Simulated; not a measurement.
**BI₃: which input changes reach the field gradients?**

Cell: a COD entry, atoms as given.

Space group P6_3/m (No. 176); a = 6.9909, c = 7.3642 Å, γ = 120.00°.

| site | Wyckoff | site symmetry | x | y | z |
| --- | --- | --- | --- | --- | --- |
| B | 2c | -6.. | 0.3333 | 0.6667 | 0.2500 |
| I | 6h | m.. | 0.0393 | 0.3570 | 0.2500 |

One atom of each set is listed.

Reference run. Computed with an electronic-structure code: DFT, PBE, plane waves and PAW, scalar-relativistic, 420 eV cutoff, Γ-centred 5×5×4 k-points, Fermi–Dirac smearing 0.02 eV.

It gives V_zz (10²¹ V/m²) I 69.3 (η 0.51), B 2.00 (η 0.00). Each of these runs changes the input as listed (caps on SCF iterations aside):

A. kpoints.mp_grid.grid: [5, 5, 4] → [0, 5, 4]
B. scf.mixing.algorithm: not typed → anderson; scf.mixing.beta: not typed → 0.05; scf.mixing.ndim: not typed → 16; basis.ecutwfc: not typed → 300 eV
C. scf.convergence.dr2_threshold: not typed → 0.0001; basis.xc_grid: not typed → 1; hamiltonian.xc: pbe → rpbe

Task: Which of these changes matter for the gradients?

Result: 

```csv
run,I V_zz (η),B V_zz (η),"largest change of a gradient tensor, all atoms",note
A,–,–,–,refused: invalid value for `kpoints.mp_grid.grid`: each dimension must be in 1..=255
B,69.4 (0.51),1.96 (0.00),0.06,converged; cutoff below the recommended one
C,70.4 (0.50),1.98 (0.00),1.12,converged; another functional
```

Run C moves them most, on I (V_zz from 69.3 to 70.4). Run A holds a mesh with a zero.

In run B the shift comes from basis.ecutwfc: the other keys steer the path to self-consistency or leave the density as it is.

Run C changes scf.convergence.dr2_threshold, basis.xc_grid, hamiltonian.xc together, so the table can't tell their shares apart.

On the reference run: Without spin–orbit coupling the gradients at and beside I can be off by some per cent, at some sites by more.
